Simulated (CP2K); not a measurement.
**In2Au under changes of volume**

One of the cells (22.907 Å³/atom); the others are scaled copies at fixed shape and fractional positions:

```
Au In
1.0
     4.59761    0.00000    0.00000
     2.29880    3.98165    0.00000
     2.29880    1.32722    3.75393
Au In
1 2
Direct
  0.00000 0.00000 0.00000
  0.75000 0.75000 0.75000
  0.25000 0.25000 0.25000
```

| Item | Value |
| --- | --- |
| Program | CP2K 2026.2 |
| Functional | LDA |
| Potentials or basis | GTH_POTENTIALS Au GTH-PADE-q11, In GTH-PADE-q13; TZVP-MOLOPT-PBE-GTH basis |
| Density cutoff | 6803 eV |
| k mesh | 7 × 7 × 7 |
| Occupations | fermi-dirac, width 0.05 eV |
| Spin | no spin polarisation |

```tsv
volume (Å³/atom)	energy over the lowest point (meV/atom)	pressure (GPa)
21.532	22.79	5.5
21.990	10.31	3.5
22.448	3.11	1.8
22.907	0.00	0.4
23.365	0.60	-1.0
23.823	4.73	-2.2
24.281	?	?
```

What does the run at 24.281 Å³/atom give?

Energy over the lowest point 12.21 meV/atom; pressure -3.3 GPa.

Worked out: A Birch-Murnaghan fit of order 3 (a polynomial in V^(-2/3)) to the other rows has its minimum at 23.04 Å³/atom with B0 = V·E''(V) = 64 GPa and B' = 5.9. It gives 11.57 meV/atom at 24.281 Å³/atom, against the run's 12.21, and -dE/dV = -2.9 GPa, against -3.3.

Energies are extrapolated to zero smearing.

Caveats: with these potentials and basis sets, volumes of gold and of layered tellurides can stand 1.5 % and more from those of plane-wave programs; the basis of atomic orbitals isn't converged, which shifts pressures, moduli and gaps.

Cost: 7 timed runs behind this (LDA single point; inputs of 3 atoms) took 1.8 to 2.6 min of wall time each (median 2.3 min), on one thread of Arm Neoverse V2. Launch command: `OMP_NUM_THREADS=1 cp2k.psmp -i in2au_eos.inp -o in2au_eos.out`. The hosts were shared with other jobs.
